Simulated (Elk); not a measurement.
KF (Carobbiite) under changes of volume

One of the cells (19.074 Å³/atom); the others are scaled copies at fixed shape and fractional positions:

```
CELL_PARAMETERS angstrom
0.00000 2.67185 2.67185
2.67185 0.00000 2.67185
2.67185 2.67185 0.00000
ATOMIC_POSITIONS crystal
K 0.00000 0.00000 0.00000
F 0.50000 0.50000 0.50000
```

| Item | Value |
| --- | --- |
| Program | Elk 11.2.3 (patched build) |
| Functional | LDA |
| Potentials or basis | APW+lo converged |
| rgkmax | 10 |
| k mesh | 9 × 9 × 9 |
| Occupations | fermi-dirac, width 0.05 eV |
| Spin | no spin polarisation |

```csv
volume (Å³/atom),energy over the lowest point (meV/atom),gap on the mesh (eV)
17.929,0.00,6.12
18.311,4.75,6.01
18.692,11.07,5.90
19.074,18.75,5.80
19.455,27.62,5.70
19.837,37.54,5.61
20.218,?,?
```

Task: What does the run at 20.218 Å³/atom give?

Result: Energy over the lowest point 48.36 meV/atom; gap on the mesh 5.52 eV.

Worked out: A Birch-Murnaghan fit of order 3 (a polynomial in V^(-2/3)) to the other rows has no minimum within the range. It gives 48.33 meV/atom at 20.218 Å³/atom, against the run's 48.36. A straight line through the other rows of the gap, of slope -5.06 eV per unit of ln V (its deformation potential), extrapolates to 5.51 eV, against the run's 5.52.

Energies are extrapolated to zero smearing.

Caveats: an odd mesh through Γ misses points on the zone boundary, where band edges often lie.

Run times: 7 timed runs behind this (LDA equation of state; inputs of 2 atoms) needed 40 to 46 s of wall time each (median 42 s), on 2 threads of Arm Neoverse V1. Launch command: `OMP_NUM_THREADS=2 elk`. The hosts were shared with other jobs, which can slow a run.
